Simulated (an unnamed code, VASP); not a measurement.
Given: the input of a run of VASP 6.6.1 on RbCl.

Contents of INCAR:

```
PREC = Accurate ; ENCUT = 600
EDIFF = 1E-6 ; ISMEAR = -1
SIGMA = 0.05 ; LREAL = F
LASPH = T ; NELM = 100
ALGO = Normal ; ISIF = 3
LWAVE = F ; LCHARG = F
GGA = PE ; IVDW = 12
IBRION = 2 ; NSW = 40
EDIFFG = -0.01
```

File KPOINTS:

```
regular mesh
0
Gamma
  7 7 7
```

POSCAR

```
RbCl
1.0
    3.9359705100      0.0000000000      0.0000000000
    0.0000000000      3.9359705100      0.0000000000
    0.0000000000      0.0000000000      3.9359705100
Rb Cl
1 1
Direct
    0.0000000000      0.0000000000      0.0000000000
    0.5000000000      0.5000000000      0.5000000000
```

Potentials or basis: VASP PAW PBE potentials, release 64 (Rb_sv, Cl).

Command:

```sh
$ cat potpaw_PBE.64/Rb_sv/POTCAR potpaw_PBE.64/Cl/POTCAR > POTCAR
$ mpirun -np 1 vasp_std > vasp.out
```

Q: Set up the same calculation for the unnamed code. Potentials there: unnamed-code PAW.

A: As run (the cutoff follows the program's own potentials):

Contents of input.yaml:

```yaml
crystal:
  lattice:
    - [3.93597051, 0.0, 0.0]
    - [0.0, 3.93597051, 0.0]
    - [0.0, 0.0, 3.93597051]
  atoms:
    - { symbol: Rb, position: [0.0, 0.0, 0.0] }
    - { symbol: Cl, position: [0.5, 0.5, 0.5] }
hamiltonian:
  xc: pbe
  pseudopotentials: { kind: paw }
  dispersion: d3bj
kpoints:
  mp_grid: { grid: [7, 7, 7] }
scf:
  occupations: { method: fermi_dirac, width: 0.05 }
output:
  forces: true
  stress: true
  eigenvalues: true
relax:
  f_tol: 0.01
  max_steps: 40
  cell: { stress_tol: 0.05 }
```

Potentials or basis: unnamed-code PAW.

Run with:

```bash
$ dft run input.yaml --threads 2 --pin off --max-ram 5632MiB --backend cpu --events-out ev --progress --plain --runs-dir out
```

Both were run:

|  | VASP | unnamed code | unnamed code less VASP |
| --- | --- | --- | --- |
| gap on the k mesh at the Fermi level, each at its own relaxed structure (eV) | 5.02 | 5.03 | +0.011 |
| relaxed volume (Å³/atom) | 30.27 | 30.21 | -0.063 |
| relaxed cell length with the largest relative difference (Å) | 3.927 | 3.924 | -0.0027 |

Caveats: an odd mesh through Γ misses points on the zone boundary, where band edges often lie (VASP); odd divisions of the mesh miss points on the zone boundary, where band edges often lie, so the gap on the mesh can be too wide (unnamed code); the plane-wave basis is chosen anew once the cell has moved, so the energies of steps on either side of that aren't comparable (unnamed code). A hybrid or GW would open this gap; PBE tends to underestimate it.

Cost of the runs:

- unnamed code: 3.2 s of wall time on 2 threads of an Arm Neoverse V1, started by `dft run input.yaml --threads 2 --pin off --max-ram 5632MiB --backend cpu --events-out ev --progress --plain --runs-dir out`.

Each time is that of a single run on a shared host, so it is rough. The unnamed code's time covers its whole relaxation, of 4 steps. The unnamed code was a development build. These times show the scale of the cost.
